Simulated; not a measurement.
The cell is COD entry 1541194, as deposited and not checked against the literature; nothing was relaxed. The listed cell was then made from it by scaling, straining or moving an atom.

An input for FeRh: DFT, PBE, PAW with the program's default frozen-core files, scalar-relativistic.

```yaml
crystal:
  lattice:
    - [2.9324209719, 0.0, 0.0]
    - [0.0, 2.9324209719, 0.0]
    - [0.0, 0.0, 2.9324209719]
  atoms:
    - { symbol: Fe, position: [0.0, 0.0, 0.0], spin: 3.0 }
    - { symbol: Rh, position: [0.5, 0.5, 0.5] }
magnetization:
  spin_polarized: true
kpoints:
  mp_grid: { grid: [11, 11, 11] }
scf:
  occupations: { method: fermi_dirac, width: 0.08 }
hamiltonian:
  xc: pbe
  pseudopotentials: { kind: paw }
output:
  forces: true
  stress: true
  eigenvalues: true
  efg: { contact_densities: true }
```

The results part of the log:

```
SCF 1 converged in 12 iterations: F = -10883.357633 eV  dr2 = 8.79e-9
  greatest PAW one-centre occupation: 1.002 electrons in one spin orbital (limit 2), on the Fe atom at site 0 (counted from 0), in its partial waves of l = 1
SCF converged after 12 iterations
Magnetization: 4.1433 μB (18.5716 up, 14.4284 down)
Absolute magnetization: 4.2355 μB (∫|ρ↑−ρ↓|, with the PAW one-centre terms)
Spin contamination: 0.0518 ħ² per cell (⟨S²⟩ above its minimum at these occupations)
Per-site moments (μB) at R_I (Å): [(3.107355063713813, 1.047564810705457), (1.0223385563912002, 1.047564810705457)]
Free energy (F): -10883.357633 eV
Harris-Foulkes:  -10883.357633 eV  (|F-HF|=7.98e-9)
Internal energy: -10883.314067 eV  (E = F + TS)
E sigma→0 (E₀):  -10883.335850 eV
Entropy (-TS):   -0.043566 eV (-21.783 meV/atom)
Fermi energy:    21.005260 eV
--- Per-component energies (eV) ---
  E_band       = -294.231259
  E_kinetic    = 922.728966
  E_local      = -3650.418092  (includes V_loc(G=0)·N_el)
  E_nonlocal   = 577.975953
  E_hartree    = 1429.565899
  E_xc         = -339.837614
  E_vxc        = -430.439521  (∫ρ·V_xc dr)
  E_paw        = -4955.603228  (= ΣΔE_a)
  E_vpaw       = -573.212836  (= ΣTr[D̂ρ^β])
  E_aug_tail   = 0.001711  (compensation charges beyond the density's cutoff)
  E_ewald      = -4867.727663
  E_smearing   = -0.043566  (= −TS)
  E_closure    = 0.000000  (closes the sum)
  Σ components = -10883.357633   (vs F -10883.357633, Δ=0.00e0)
--- Forces (eV/Å), atoms counted from 1 ---
  atom   1  Fe    -0.00000000     0.00000000     0.00000000
  atom   2  Rh     0.00000000     0.00000000     0.00000000
  max |Σ_I F_I| component: 1.46e-29 eV/Å
--- Stress (GPa, compression-positive) ---
       17.977789       0.000000       0.000000
        0.000000      17.977789       0.000000
        0.000000       0.000000      17.977789
  P = ⅓ Tr σ = 17.9778 GPa (179.778 kbar)
--- PAW observables at the nuclei: V_zz in 10²¹ V/m², potentials from the cell's mean, atoms counted from 1 ---
  atom   1  Fe V_zz =    -0.000000   η = 0.0000   by run symmetry: forbidden
            electrostatic potential = -3215.968966 V   contact ρ = 100578.637249 e/Å³   contact ρ_s (e/Å³): all electrons -2.050736, valence +5.348778
  atom   2  Rh V_zz =    -0.000000   η = 0.0000   by run symmetry: forbidden
            electrostatic potential = -7027.614050 V   contact ρ = 789887.530152 e/Å³   contact ρ_s (e/Å³): all electrons -6.269949, valence -4.142477
--- Band table (eV; the first three rows and the last of 112) ---
  k-point 0 ↑: bands = ["-68.2703", "-58.0809", "-34.2903", "-34.2903", "-34.2903", "-25.9226", "-25.9226", "-25.9226", "12.2352", "14.7114", "14.7114", "17.4754", "17.4754", "17.4754", "19.1155", "19.1155", "20.7265", "20.7265", "20.7265", "29.8617", "29.8617", "29.8617"]
  k-point 1 ↑: bands = ["-68.2700", "-58.0800", "-34.2933", "-34.2898", "-34.2898", "-25.9363", "-25.9220", "-25.9220", "12.4093", "14.7905", "14.8190", "17.4758", "17.4758", "17.5282", "19.0182", "19.1552", "20.5180", "20.5180", "20.6616", "28.9999", "30.2573", "30.2573"]
  k-point 2 ↑: bands = ["-68.2692", "-58.0776", "-34.3015", "-34.2885", "-34.2885", "-25.9731", "-25.9204", "-25.9204", "12.9107", "15.0234", "15.1141", "17.4869", "17.4869", "17.6815", "18.7355", "19.2691", "19.9996", "19.9996", "20.4756", "27.1547", "31.3298", "31.3298"]
  k-point 55 ↓: bands = ["-64.6671", "-57.1906", "-30.8169", "-30.8163", "-30.8163", "-25.1804", "-25.1804", "-25.1795", "16.5710", "16.6610", "16.6610", "19.1779", "19.1798", "19.1798", "21.5206", "21.5206", "22.3772", "22.3772", "28.7292", "29.8079", "29.8079", "29.8637"]
```

Cost: the run behind this (2 atoms in its input) took 4.6 s on one thread (processor not recorded). The program was a development build.
